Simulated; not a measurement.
All numbers below come from DFT PBE, scalar-relativistic, plane waves, PAW.

Levels along Γ–M–K–Γ–A–L–H–A | L–M | H–K, in eV from the Fermi level, sorted by energy at each point. Points in fractions of the primitive reciprocal vectors: Γ (0.000 0.000 0.000), M (0.500 0.000 0.000), K (0.333 0.333 0.000), A (0.000 0.000 0.500), L (0.500 0.000 0.500), H (0.333 0.333 0.500).
```csv
point,"k (1/Å, with 2π)",band 26,band 27,band 28,band 29,band 30,band 31,band 32
Γ,0.000,-0.35,-0.16,-0.02,-0.02,0.04,2.54,2.54
-,0.118,-1.12,-0.26,-0.10,0.53,0.63,2.51,2.66
-,0.237,-1.55,-0.48,-0.30,0.97,1.26,2.67,2.96
-,0.355,-1.84,-0.83,-0.56,1.08,1.54,3.24,3.28
-,0.473,-2.11,-1.26,-0.81,1.03,1.60,3.29,3.54
-,0.592,-2.32,-1.70,-1.02,0.94,1.58,3.37,3.63
-,0.710,-2.46,-2.06,-1.15,0.86,1.54,3.37,3.66
M,0.828,-2.50,-2.21,-1.19,0.83,1.52,3.35,3.66
-,0.896,-2.58,-2.22,-1.30,0.98,1.66,3.13,3.83
-,0.965,-2.78,-2.25,-1.57,1.37,2.02,2.79,4.06
-,1.033,-2.98,-2.30,-1.88,1.92,2.45,2.50,4.32
-,1.101,-3.08,-2.38,-2.17,2.21,2.56,2.90,4.67
-,1.170,-3.05,-2.49,-2.39,2.01,3.20,3.25,4.61
-,1.238,-2.94,-2.62,-2.53,1.89,3.52,3.67,4.62
K,1.306,-2.78,-2.78,-2.57,1.85,3.71,3.71,4.83
-,1.443,-3.15,-2.42,-2.38,1.99,3.25,3.64,4.42
-,1.580,-3.47,-2.04,-1.90,2.31,2.69,3.19,3.74
-,1.716,-2.92,-1.52,-1.40,2.16,2.34,3.12,3.17
-,1.853,-2.31,-0.96,-0.93,1.70,1.92,2.74,3.41
-,1.990,-1.73,-0.54,-0.47,1.27,1.41,2.51,3.19
-,2.126,-1.25,-0.28,-0.13,0.67,0.71,2.49,2.71
Γ,2.263,-0.35,-0.16,-0.02,-0.02,0.04,2.54,2.54
-,2.325,-0.81,-0.04,-0.04,0.06,0.26,2.56,2.56
-,2.387,-1.17,-0.11,-0.11,0.10,0.68,2.63,2.63
-,2.449,-1.12,-0.20,-0.20,0.17,0.94,2.73,2.73
-,2.512,-1.04,-0.32,-0.32,0.26,1.02,2.86,2.86
-,2.574,-0.95,-0.45,-0.45,0.38,0.96,3.01,3.01
-,2.636,-0.84,-0.59,-0.59,0.52,0.82,3.18,3.18
A,2.698,-0.72,-0.72,-0.72,0.67,0.67,3.36,3.36
-,2.817,-1.15,-0.81,-0.81,1.11,1.11,3.24,3.24
-,2.935,-1.78,-1.04,-1.04,1.57,1.57,3.22,3.22
-,3.053,-2.17,-1.31,-1.31,1.51,1.51,3.40,3.40
-,3.171,-2.28,-1.58,-1.58,1.23,1.23,3.12,3.12
-,3.290,-2.22,-1.78,-1.78,0.96,0.96,2.71,2.71
-,3.408,-2.12,-1.91,-1.91,0.77,0.77,2.41,2.41
L,3.526,-2.08,-1.96,-1.96,0.71,0.71,2.30,2.30
-,3.595,-2.22,-1.90,-1.90,0.79,0.79,2.37,2.37
-,3.663,-2.48,-1.84,-1.84,0.98,0.98,2.57,2.57
-,3.731,-2.77,-1.79,-1.79,1.16,1.16,2.95,2.95
-,3.800,-3.04,-1.75,-1.75,1.27,1.27,3.48,3.48
-,3.868,-3.25,-1.70,-1.70,1.32,1.32,4.01,4.01
-,3.936,-3.38,-1.67,-1.67,1.33,1.33,4.04,4.04
H,4.005,-3.43,-1.66,-1.66,1.33,1.33,4.01,4.01
-,4.141,-3.27,-1.72,-1.72,1.39,1.39,4.09,4.09
-,4.278,-2.88,-1.90,-1.90,1.60,1.60,3.83,3.83
-,4.414,-2.36,-2.08,-2.08,1.90,1.90,3.35,3.35
-,4.551,-2.17,-1.74,-1.74,2.06,2.06,3.04,3.04
-,4.688,-1.90,-1.21,-1.21,1.83,1.83,2.99,2.99
-,4.824,-1.25,-0.84,-0.84,1.21,1.21,3.19,3.19
A,4.961,-0.72,-0.72,-0.72,0.67,0.67,3.36,3.36
L,4.961,-2.08,-1.96,-1.96,0.71,0.71,2.30,2.30
-,5.023,-2.09,-1.83,-1.81,0.55,0.87,2.38,2.39
-,5.085,-2.21,-1.72,-1.67,0.51,0.94,2.56,2.65
-,5.147,-2.31,-1.76,-1.52,0.64,0.94,2.79,3.09
-,5.210,-2.40,-1.90,-1.39,0.89,0.91,3.04,3.62
-,5.272,-2.46,-2.05,-1.28,0.87,1.18,3.24,3.85
-,5.334,-2.49,-2.17,-1.22,0.84,1.42,3.34,3.71
M,5.396,-2.50,-2.21,-1.19,0.83,1.52,3.35,3.66
H,5.396,-3.43,-1.66,-1.66,1.33,1.33,4.01,4.01
-,5.458,-3.27,-1.73,-1.73,1.44,1.44,3.52,4.54
-,5.521,-3.11,-1.92,-1.92,1.74,1.74,3.06,5.07
-,5.583,-2.95,-2.16,-2.16,2.16,2.16,2.66,5.03
-,5.645,-2.80,-2.40,-2.40,2.33,2.64,2.64,4.96
-,5.707,-2.68,-2.60,-2.60,2.07,3.13,3.13,4.91
-,5.769,-2.74,-2.74,-2.60,1.91,3.53,3.53,4.86
K,5.832,-2.78,-2.78,-2.57,1.85,3.71,3.71,4.83
```

The cell has space group P6_3mc, 4 atoms and 56 electrons in the valence of the PAW potentials, and holds 2 elements, among them Sb; it is relaxed at this level.

Cutoff 420 eV, k mesh 12×12×8. No spin polarisation.

Task: Which material gives these bands?

Result: GaSb, conventional cell a = 4.380 Å, b = 4.380 Å, c = 7.215 Å, α = 90.00°, β = 90.00°, γ = 120.00°. Other compounds weren't ruled out.

Spin-orbit coupling is left out, which matters for the bands of heavy elements.

Another cell of GaSb relaxed alike, in F-43m, lies 13 meV/atom lower, so this cell isn't the stable form at this level.

It was relaxed from a Materials Project cell.

Wall-clock times, where recorded: PBE single point (4 atoms), 2.7 min; PBE cell relaxation (2 runs, 2 to 4 atoms), 2.9 to 4.4 min each. They ran on one thread of Intel Xeon at 2.7 GHz. Launch command: `dft run input.yaml --threads 1 --pin off --max-ram 2560MiB --backend cpu --events-out ev --progress --plain --runs-dir out`. The times give a sense of scale, and aren't a controlled comparison. The hosts were shared with other jobs. The program was a development build.
